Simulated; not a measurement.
**Field gradients of HgTe with Se replacing Te from run to run**

Cell of run 1: a supercell of HgTe (space group P3_121) built from a computed structure from the Materials Project (it need not be an observed phase), with all atoms left at the host's positions.

```cif
data_Hg12Te11Se
_symmetry_space_group_name_H-M 'C2'
_symmetry_Int_Tables_number 5
_cell_length_a 16.1269
_cell_length_b 9.3109
_cell_length_c 10.4232
_cell_angle_alpha 90.000
_cell_angle_beta 90.000
_cell_angle_gamma 90.000
loop_
_atom_site_label
_atom_site_type_symbol
_atom_site_symmetry_multiplicity
_atom_site_Wyckoff_symbol
_atom_site_fract_x
_atom_site_fract_y
_atom_site_fract_z
Hg1 Hg 2 a 0.0000 0.8419 0.0000
Hg2 Hg 4 c 0.2500 0.5919 0.0000
Hg4 Hg 2 a 0.0000 0.3419 0.0000
Hg5 Hg 4 c 0.1710 0.8290 0.6667
Hg6 Hg 4 c 0.4210 0.5790 0.6667
Hg7 Hg 4 c 0.9210 0.5790 0.6667
Hg8 Hg 4 c 0.1710 0.3290 0.6667
Se Se 2 b 0.0000 0.7572 0.5000
Te14 Te 4 c 0.2500 0.5072 0.5000
Te16 Te 2 b 0.0000 0.2572 0.5000
Te17 Te 4 c 0.1286 0.8714 0.1667
Te18 Te 4 c 0.3786 0.6214 0.1667
Te19 Te 4 c 0.8786 0.6214 0.1667
Te20 Te 4 c 0.1286 0.3714 0.1667
```

One atom of each set is listed; the run and its k-mesh use a cell of 24 atoms with edges of 9.31, 9.31, 10.42 Å.

Relaxed positions (PBE, cell held):

Hg1 (0.0000, 0.8394, 0.0000)
Hg2 (0.2495, 0.5907, 0.9981)
Hg4 (0.0000, 0.3439, 0.0000)
Hg5 (0.1688, 0.8281, 0.6641)
Hg6 (0.4211, 0.5780, 0.6655)
Hg7 (0.9245, 0.5842, 0.6609)
Hg8 (0.1703, 0.3291, 0.6678)
Se (0.0000, 0.7491, 0.5000)
Te14 (0.2508, 0.5089, 0.5008)
Te16 (0.0000, 0.2592, 0.5000)
Te17 (0.1289, 0.8680, 0.1692)
Te18 (0.3801, 0.6210, 0.1636)
Te19 (0.8811, 0.6195, 0.1683)
Te20 (0.1278, 0.3767, 0.1710)

All runs are DFT with the program (plane waves and PAW, scalar-relativistic unless spin–orbit coupling is named, Γ-centred meshes, Fermi–Dirac smearing where given) in this cell.

Run 1: PBE, atoms at the host's positions; 420 eV, 3×3×2 k-points, smearing 0.01 eV.
Run 2: PBE, atoms relaxed; 420 eV, 3×3×2 k-points, smearing 0.01 eV.
Run 3: r2SCAN, at the relaxed atoms; 500 eV, 3×3×2 k-points, smearing 0.01 eV.

```csv
run,Hg2 V_zz (η),Hg5 V_zz (η),Hg6 V_zz (η),Hg7 V_zz (η),Se V_zz (η)
1,-41.5 (0.09),-42.8 (0.14),-41.9 (0.10),-36.1 (0.11),-26.9 (0.47)
```

The results of the other runs, out of order. V_zz in 10²¹ V/m²; 5 of the 14 sets of like atoms are followed.

| result | Hg2 V_zz (η) | Hg5 V_zz (η) | Hg6 V_zz (η) | Hg7 V_zz (η) | Se V_zz (η) |
| --- | --- | --- | --- | --- | --- |
| A | -40.1 (0.12) | -42.2 (0.14) | -41.1 (0.12) | -40.5 (0.11) | -26.4 (0.57) |
| B | -46.4 (0.10) | -48.8 (0.12) | -47.6 (0.10) | -46.8 (0.10) | -27.3 (0.56) |

(1) Which result belongs to which run?

Results:

(1) A is run 2, B is run 3. Taken one at a time, the functional (r2SCAN with its higher cutoff) moves the tensors on these sites by up to 6.63 (largest principal value of the change, on Hg5), the positions of the atoms (as given or relaxed) by 5.41 (Hg7).

The defect repeats with the cell of 24 atoms, so it feels its images: sites between two images don't show the values beside a lone defect, and zeros or small values of η there can come from the images' arrangement. Hg carries a gradient in the pure host already, so the values there aren't the defect's effect alone. Leaving out spin–orbit coupling shifts gradients on Hg by a few per cent in wide-gap crystals, and can shift them far more where the calculated gap is small or absent, as here. The relaxation keeps the site symmetry 2 of the start, so the impurity can move only along its axis; a start off the site could end lower. In run 1 the atoms aren't at the calculated equilibrium (largest force 0.86 eV/Å).

Time and hardware: 3 timed runs behind this (inputs of 24 atoms) took 42 s to 1.7 min of wall time each, on 4 threads of Intel Xeon 6975P-C (Granite Rapids). Launch command: `dft run input.yaml --threads 4 --pin off --max-ram 8192MiB --backend cpu --events-out ev --progress --plain --runs-dir out`. The machines were shared, so the times are rough. The program was a development build.
